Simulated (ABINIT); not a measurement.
# CuPt: equation of state with PBEsol

CuPt:

```
Pt Cu
1.0
     1.36230    0.78652    4.24445
    -1.36230    0.78652    4.24445
     0.00000   -1.57305    4.24445
Pt Cu
1 1
Direct
  0.50000 0.50000 0.50000
  0.00000 0.00000 0.00000
```

The cell comes from a database or a generator and needn't be the stable form of this composition.

```json
{
  "Program": "ABINIT 10.8.3 (patched build)",
  "Task": "equation of state",
  "Functional": "PBEsol",
  "Potentials or basis": "JTH PAW PBE v2.0",
  "Cutoff": "707 eV",
  "k mesh": "11 × 11 × 11",
  "Occupations": "fermi-dirac, width 0.05 eV",
  "Spin": "no spin polarisation",
  "Fine-grid cutoff": "1306.15 eV"
}
```

```json
{
 "Equilibrium volume": "13.46 Å³/atom",
 "Bulk modulus at fixed shape and positions": "230 GPa",
 "Pressure derivative of the bulk modulus": "5.4"
}
```

Energy against volume, from the lowest point:
```csv
volume (Å³/atom),energy (meV/atom)
12.825,23.57
13.098,7.05
13.371,0.00
13.644,1.27
13.916,9.83
14.189,24.69
14.462,45.30
```

Run time: 38 min on 1 thread of Arm Neoverse V2 (shared host), peak memory 0.33 GiB.

Caveat: pressures at fixed basis lie under the slope of the energies; the cell was scaled at fixed shape and fractional positions, which overstates the stiffness of a crystal with free parameters, most of all of layers and chains; the PAW data sets were made with another functional, which shifts forces and pressure a little. The run has no spin-orbit coupling, so splittings on Pt are missing.
